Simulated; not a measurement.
## How much do the gradients of CaMgAsO₄F depend on the method?

Cell: a Materials Project structure (computed, not necessarily an observed phase), atoms as given.

```cif
data_CaMgAsO4F
_symmetry_space_group_name_H-M 'Cc'
_symmetry_Int_Tables_number 9
_cell_length_a 6.7995
_cell_length_b 9.0547
_cell_length_c 7.2067
_cell_angle_alpha 90.000
_cell_angle_beta 113.513
_cell_angle_gamma 90.000
loop_
_atom_site_label
_atom_site_type_symbol
_atom_site_symmetry_multiplicity
_atom_site_Wyckoff_symbol
_atom_site_fract_x
_atom_site_fract_y
_atom_site_fract_z
Ca Ca 4 a 0.4972 0.3326 0.2424
Mg Mg 4 a 0.4962 0.9992 0.0005
As As 4 a 0.4971 0.3210 0.7494
O7 O 4 a 0.8171 0.0609 0.0781
O8 O 4 a 0.6113 0.2142 0.6203
O9 O 4 a 0.3832 0.2140 0.8792
O10 O 4 a 0.1747 0.9394 0.9228
F F 4 a 0.4948 0.9177 0.7495
```

One atom of each set is listed; the run and its k-mesh use a cell of 16 atoms with edges of 5.66, 5.66, 7.21 Å.

First run. Computed with an electronic-structure code: DFT, PBE, plane waves and PAW, scalar-relativistic, 420 eV cutoff, Γ-centred 5×5×4 k-points, Fermi–Dirac smearing 0.02 eV.

```tsv
site	V_zz (10²¹ V/m²)	η
Ca	4.56	0.33
Mg	-1.00	0.60
As	-1.32	0.83
O7	12.89	0.06
O8	13.15	0.05
O9	12.95	0.05
O10	12.78	0.02
F	-4.07	0.65
```

Second run. The same atoms and settings, except that the functional is r2SCAN and the cutoff is 500 eV.

(1) What does the second run give?

Results:

(1) 

| site | V_zz | η | change of V_zz |
| --- | --- | --- | --- |
| Ca | 4.72 | 0.31 | +0.16 |
| Mg | -1.02 | 0.61 | -0.02 |
| As | -1.41 | 0.86 | -0.09 |
| O7 | 13.19 | 0.05 | +0.30 |
| O8 | 13.46 | 0.04 | +0.31 |
| O9 | 13.28 | 0.05 | +0.33 |
| O10 | 13.08 | 0.02 | +0.30 |
| F | -3.88 | 0.67 | +0.19 |

The largest change of V_zz is on O9, from 12.95 to 13.28. In per cent, |V_zz| changes by +3 on Ca, +2 on Mg, +7 on As, +2 to +3 on O, -5 on F (all sites that start above 0.5).

For the first run: The largest force is 0.3 eV/Å, so the atoms aren't at the calculated equilibrium and relaxing them would move these values.
For the second run: At this cell the r2SCAN pressure is -6 GPa, so with r2SCAN the cell would shrink if it were relaxed. The entry's cell may itself be off. The largest force is 0.9 eV/Å, so the atoms aren't at the calculated equilibrium and relaxing them would move these values.

Time and hardware: of two timed runs behind this (inputs of 16 atoms), the shorter needed 70 s of wall time and the longer 2.2 min, on one thread of Arm Neoverse V2. Launch command: `dft run input.yaml --threads 1 --pin off --max-ram 2560MiB --backend cpu --events-out ev --progress --plain --runs-dir out`. The hosts were shared with other jobs. The program was a development build.
